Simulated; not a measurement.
**Calculated ¹⁴N nuclear quadrupole resonance for YbH4N2**

Cell: a Materials Project structure (computed, not necessarily an observed phase), atoms as given.

Space group I4_1/amd:1 (No. 141); a = 5.1130, c = 10.1365 Å.

```
site  Wyckoff  site symmetry       x       y       z
  Yb       4a           -4m2  0.0000  0.5000  0.2500
   H      16h            .m.  0.0000  0.3427  0.5534
   N       8e           2mm.  0.0000  0.5000  0.4904
```

One atom of each set is listed; the run and its k-mesh use a cell of 14 atoms with edges of 6.23, 6.23, 6.23 Å.

The numbers come from a DFT calculation (PBE, plane waves and PAW (field gradients read without the response of the frozen cores, which leaves them typically 4 to 6 % off), scalar-relativistic, 420 eV cutoff, Γ-centred 9×9×9 k-points, Fermi–Dirac smearing 0.05 eV).

¹⁴N: I = 1, Q = 20.44 mb (year-2017 value). Static lattice, zero field.

**Question.** Predict the zero-field ¹⁴N lines of each site.

**Answer.** For I = 1 the lines are ν± = (3/4)|C_Q|(1 ± η/3) and ν₀ = |C_Q|η/2.

```csv
site,atoms,V_zz (10²¹ V/m²),C_Q (MHz),η,line frequencies (MHz)
N,4,-6.84,-3.38,0.86,"1.46, 1.81, 3.27"
```

The largest force is 0.3 eV/Å, so the atoms aren't at the calculated equilibrium and relaxing them would move these values. The run finds no gap above 0.1 eV (a metal, or nearly one), so the gradients can move by 10 % or more with the k-mesh. Semilocal functionals can leave a metal where correlation in the d or f shell opens a gap in the real compound, and that would change the values at and beside Yb.

Hardware: 1 thread of Intel Xeon 6975P-C (Granite Rapids) (x86_64; 16 cores open to the job, memory cap 3.0 GiB, no GPU), a shared host with a load of 0.8 a core. Wall time 31 s, CPU time 31 s, peak memory 0.69 GiB.
